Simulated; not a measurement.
TlCu2S2 (Thalcusite):

```xyz
5
Lattice="-1.8885 1.8885 6.6895 1.8885 -1.8885 6.6895 1.8885 1.8885 -6.6895" Properties=species:S:1:pos:R:3 pbc="T T T"
Tl    0.0000    0.0000    0.0000
Cu    1.8885    0.0000    3.3448
Cu    0.0000    1.8885    3.3448
S     0.0000    0.0000    8.5626
S     0.0000    0.0000    4.8165
```

Base run:

* Program: an electronic-structure code
* Functional: LDA
* Potentials or basis: built-in PAW
* Cutoff: 420 eV
* Density cutoff: 1680 eV
* k mesh: 10 × 10 × 10
* Occupations: fermi-dirac, width 0.05 eV
* Spin: no spin polarisation
* Hubbard terms: Cu d U = 4 eV

Its results: band gap on the k mesh none (metal or under the smearing width); pressure -6.8 GPa; largest force 0.867 eV/Å.

Question: The run is repeated on the same cell with these changes: hubbard terms from Cu d U = 4 eV to Cu d U = 1 eV. What comes out?

Answer: Band gap on the k mesh none (metal or under the smearing width); pressure -7.4 GPa; largest force 1.070 eV/Å.

Caveats: the run has no spin polarisation; U without spin polarisation on a metal has little footing; the PAW data sets come from PBE, with cores solved anew for the run's functional, which leaves a small shift of forces and pressure; forces of over 1 eV/Å show positions far from the minimum, so gaps and moduli don't describe the material at rest (some runs).

Not every run made on this cell is shown here.

Of two timed runs behind this (LDA+U band structure; inputs of 5 atoms), the shorter took 47 s of wall time and the longer 56 s, on 2 threads of Arm Neoverse N1. Launch command: `dft run input.yaml --threads 2 --pin off --max-ram 5632MiB --backend cpu --events-out ev --progress --plain --runs-dir out`. The hosts were shared, so the times are rough. The program was a development build.
